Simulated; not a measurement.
## H8PtN2Cl6 — 35Cl NMR of the central transition

Cell: a computed structure from the Materials Project (it need not be an observed phase).

```cif
data_H8PtN2Cl6
_symmetry_space_group_name_H-M 'Fm-3m'
_symmetry_Int_Tables_number 225
_cell_length_a 10.0121
_cell_length_b 10.0121
_cell_length_c 10.0121
_cell_angle_alpha 90.000
_cell_angle_beta 90.000
_cell_angle_gamma 90.000
loop_
_atom_site_label
_atom_site_type_symbol
_atom_site_symmetry_multiplicity
_atom_site_Wyckoff_symbol
_atom_site_fract_x
_atom_site_fract_y
_atom_site_fract_z
H H 32 f 0.8096 0.6904 0.8096
Pt Pt 4 a 0.0000 0.0000 0.0000
N N 8 c 0.7500 0.7500 0.7500
Cl Cl 24 e 0.5000 0.5000 0.7649
```

One atom of each set is listed; the run and its k-mesh use a cell of 17 atoms with edges of 7.08, 7.08, 7.08 Å.

The numbers come from a DFT calculation (r2SCAN, plane waves and PAW, scalar-relativistic, 500 eV cutoff, Γ-centred 5×5×5 k-points, Fermi–Dirac smearing 0.02 eV).

35Cl has I = 3/2 and Q = -81.12 mb (Pyykkö 2018); at 28.2 T its Larmor frequency is ν₀ = 117.8 MHz. Only the quadrupole interaction is simulated: positions count from each site's isotropic chemical shift, and shift anisotropy, dipolar and J coupling are left out.

Question: Simulate the second-order pattern (static powder, Gaussian broadening 70 kHz) of site Cl (1 Pt at 2.35 Å).

Answer: The calculation gives C_Q = -53.5 MHz and η = 0.00, so ν_Q = 26.7 MHz and the centre of gravity lies at -5155 ppm (-607 kHz).

```csv
offset (kHz),height
-2200.2,0
-2047.4,93
-1894.5,100
-1741.7,65
-1588.9,52
-1436.0,46
-1283.2,42
-1130.4,39
-977.6,37
-824.7,36
-671.9,34
-519.1,34
-366.3,34
-213.4,33
-60.6,33
92.2,26
245.0,27
397.9,30
550.7,32
703.5,37
856.3,45
1009.2,71
1162.0,66
1314.8,0
```

An axis of threefold or higher order runs through Cl, so V_zz lies along it and η is zero.

With ν_Q/ν₀ up to 0.23, terms beyond second order are no longer negligible.

The largest force is 0.4 eV/Å, so the atoms aren't at the calculated equilibrium and relaxing them would move these values. Without spin–orbit coupling the gradients at and beside Pt can be off by some per cent, at some sites by more.

The run took 26 s of wall time (26 s of CPU time) and 1.2 GiB at its peak, on 1 thread of Arm Neoverse V2 (aarch64; 8 cores open to the job, memory cap 2.5 GiB, no GPU), a shared host with a load of 0.3 a core.
